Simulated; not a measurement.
## A run on Na3BiO3

```yaml
crystal:
  lattice:
    - [-4.7963406556, 4.7963406556, 4.7963406556]
    - [4.7963406556, -4.7963406556, 4.7963406556]
    - [4.7963406556, 4.7963406556, -4.7963406556]
  atoms:
    - { symbol: Na, position: [0.24648401, 0.72120874, 0.72120874] }
    - { symbol: Na, position: [0.72120874, 0.72120874, 0.24648401] }
    - { symbol: Na, position: [0.72120874, 0.24648401, 0.72120874] }
    - { symbol: Na, position: [0.0, 0.52527527, 0.27879126] }
    - { symbol: Na, position: [0.0, 0.27879126, 0.52527527] }
    - { symbol: Na, position: [0.75351599, 0.47472473, 0.47472473] }
    - { symbol: Na, position: [0.47472473, 0.47472473, 0.75351599] }
    - { symbol: Na, position: [0.52527527, 0.27879126, 0.0] }
    - { symbol: Na, position: [0.27879126, 0.0, 0.52527527] }
    - { symbol: Na, position: [0.52527527, 0.0, 0.27879126] }
    - { symbol: Na, position: [0.47472473, 0.75351599, 0.47472473] }
    - { symbol: Na, position: [0.27879126, 0.52527527, 0.0] }
    - { symbol: Bi, position: [0.0, 0.71643623, 0.0] }
    - { symbol: Bi, position: [0.0, 0.0, 0.71643623] }
    - { symbol: Bi, position: [0.28356377, 0.28356377, 0.28356377] }
    - { symbol: Bi, position: [0.71643623, 0.0, 0.0] }
    - { symbol: O, position: [0.48559043, 0.25645251, 0.48559043] }
    - { symbol: O, position: [0.25645251, 0.48559043, 0.48559043] }
    - { symbol: O, position: [0.48559043, 0.48559043, 0.25645251] }
    - { symbol: O, position: [0.51440957, 0.77086208, 0.0] }
    - { symbol: O, position: [0.77086208, 0.0, 0.51440957] }
    - { symbol: O, position: [0.51440957, 0.0, 0.77086208] }
    - { symbol: O, position: [0.22913792, 0.74354749, 0.22913792] }
    - { symbol: O, position: [0.77086208, 0.51440957, 0.0] }
    - { symbol: O, position: [0.0, 0.51440957, 0.77086208] }
    - { symbol: O, position: [0.22913792, 0.22913792, 0.74354749] }
    - { symbol: O, position: [0.74354749, 0.22913792, 0.22913792] }
    - { symbol: O, position: [0.0, 0.77086208, 0.51440957] }
kpoints:
  mp_grid: { grid: [4, 4, 4] }
scf:
  occupations: { method: fermi_dirac, width: 0.02 }
  mixing: { algorithm: broyden, beta: 1.5, ndim: 1, preconditioner: none }
  max_iter: 60
hamiltonian:
  xc: pbe
  pseudopotentials: { kind: paw }
output:
  forces: true
  stress: true
  populations: true
  efg:
    quadrupole_moments_barn: { Na: 0.104, Bi: -0.516, O: -0.02558 }
    contact_densities: true
```

```sh
dft run input.yaml --threads 1 --pin off --max-ram 2560MiB --backend cpu --events-out ev --progress --plain --runs-dir out
```

**Question.** What happens when this input is run?

**Answer.** The input was rejected before any iteration. The input holds mixing far too strong. The program says:

```
Error: invalid value for `scf.mixing.beta`: must be finite and in (0, 1]; got 1.5
```

Against a sound input the change was `scf.mixing`: not typed → {algorithm: broyden, beta: 1.5, ndim: 1, preconditioner: none}; `scf.max_iter`: not typed → 60.

With the sound settings the run converges and gives V_zz (10²¹ V/m²) Na 1.09 (η 0.39), Bi -37.0 (η 0.00), O 7.91 (η 0.01). Spin–orbit coupling is left out, which by the program's warning shifts gradients at and beside heavy atoms such as Bi by some per cent, and by up to a factor of two.
